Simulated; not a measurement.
Ta₂CN (P4/mmm): electronic heat capacity and spin susceptibility from the density of states

Theory: DFT PBE, scalar-relativistic, plane waves, PAW.

Settings: cutoff 420 eV, Γ-centred mesh 14×14×10 on the computed 4-atom cell, Gaussian smearing of 0.10 eV; no spin polarisation.

Relaxed cell: P4/mmm, a = 3.142 Å, b = 3.142 Å, c = 4.453 Å, α = 90.00°, β = 90.00°, γ = 90.00°, 4 atoms in the primitive cell. Whether it is the stable form of this composition wasn't checked.

The density of states at the Fermi level is 1.619 states/eV in the cell of 4 atoms (1 formula unit; both spins, tetrahedra on a 21×21×15 mesh).

**Question.** What Sommerfeld coefficient and Pauli susceptibility does this give?

**Answer.** Per formula unit N(E_F) = 1.619 states/eV. γ = (π²/3) k_B² N(E_F) N_A = 2.357 mJ/(mol K²) per state/eV, so γ = 3.8 mJ/(mol K²), a mole of formula units. χ_P = μ_B² N(E_F) N_A = 3.23×10⁻⁵ emu/mol per state/eV gives 5.2×10⁻⁵ emu/mol. This is the bare band result: a measured γ of the same phase is as a rule larger by a factor 1 + λ from phonons and spin fluctuations, the spin part of χ is larger by the Stoner factor, and a measured χ also holds orbital and core terms. N(E_F) at one energy is sensitive to the mesh where the density of states has sharp peaks.

Spin-orbit coupling is left out, which matters for the bands of heavy elements. Spin polarisation was left out, and a magnetic state may lie lower.

Cost: 1 run of about 1.6 core-minutes, on Intel Xeon Platinum 8259CL (Skylake/Cascade Lake) (shared hosts).